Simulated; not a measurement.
**135Ba NMR of the central transition in Ba3MgTa2O9**

Cell: a computed structure from the Materials Project (it need not be an observed phase) whose atoms were relaxed with PBE, the cell held.

```
Ba Mg Ta O
1.0
     5.84342    0.00000    0.00000
    -2.92171    5.06055    0.00000
     0.00000    0.00000    7.17867
Ba Mg Ta O
3 1 2 9
Cartesian
  0.0000 3.3737 4.7719
  0.0000 0.0000 0.0000
  2.9217 1.6869 2.4068
  0.0000 0.0000 3.5893
  0.0000 3.3737 1.2704
  2.9217 1.6869 5.9083
  4.3327 0.8722 4.8513
  2.9217 3.3161 4.8513
  1.5107 0.8722 4.8513
  1.4110 4.1883 2.3274
  0.0000 1.7444 2.3274
  -1.4110 4.1883 2.3274
  2.9217 0.0000 0.0000
  -1.4609 2.5303 0.0000
  1.4609 2.5303 0.0000
```

Sites (sets of like atoms) are named by element and the number of their first atom in this list.

Computed with an electronic-structure code: DFT, PBE, plane waves and PAW, scalar-relativistic, 420 eV cutoff, Γ-centred 5×5×3 k-points, Fermi–Dirac smearing 0.02 eV.

135Ba has I = 3/2 and Q = 153.0 mb (Pyykkö 2018); at 28.2 T its Larmor frequency is ν₀ = 120.1 MHz (from the bare nuclear moment; shielding lowers the observed one by a per cent or two). Only the quadrupole interaction is simulated: positions count from each site's isotropic chemical shift, and J coupling is left out, as are shift anisotropy and dipolar coupling, which fast spinning averages.

Q: Simulate the second-order pattern (fast magic-angle spinning, Gaussian broadening 0.03 kHz) of site Ba2 (12 O at 2.91–2.92 Å).

A: The calculation gives C_Q = -1.83 MHz and η = 0.00, so ν_Q = 0.917 MHz and the centre of gravity lies at -5.83 ppm (-0.700 kHz).

```
offset (kHz)  height
      -1.826       0
      -1.783       0
      -1.740       3
      -1.697       4
      -1.654       4
      -1.612       4
      -1.569       4
      -1.526       5
      -1.483       5
      -1.440       5
      -1.397       5
      -1.354       5
      -1.311       5
      -1.268       5
      -1.226       5
      -1.183       6
      -1.140       7
      -1.097      71
      -1.054      67
      -1.011      46
      -0.968      40
      -0.925      35
      -0.882      34
      -0.840      32
      -0.797      32
      -0.754      31
      -0.711      31
      -0.668      31
      -0.625      32
      -0.582      33
      -0.539      34
      -0.496      35
      -0.454      38
      -0.411      42
      -0.368      48
      -0.325      60
      -0.282     100
      -0.239      66
      -0.196       0
      -0.153       0
```

An axis of threefold or higher order runs through Ba2, so V_zz lies along it and η is zero.

Without spin–orbit coupling (the program notes it for Ba) the gradients can shift by some per cent, and by up to a factor of two, as the program warns.

The relaxation (4 steps) took 45 s of wall time (45 s of CPU time) and 0.64 GiB at its peak, on 1 thread of Arm Neoverse V2 (aarch64; 8 cores open to the job, memory cap 2.5 GiB, no GPU), a shared host with a load of 0.2 a core.
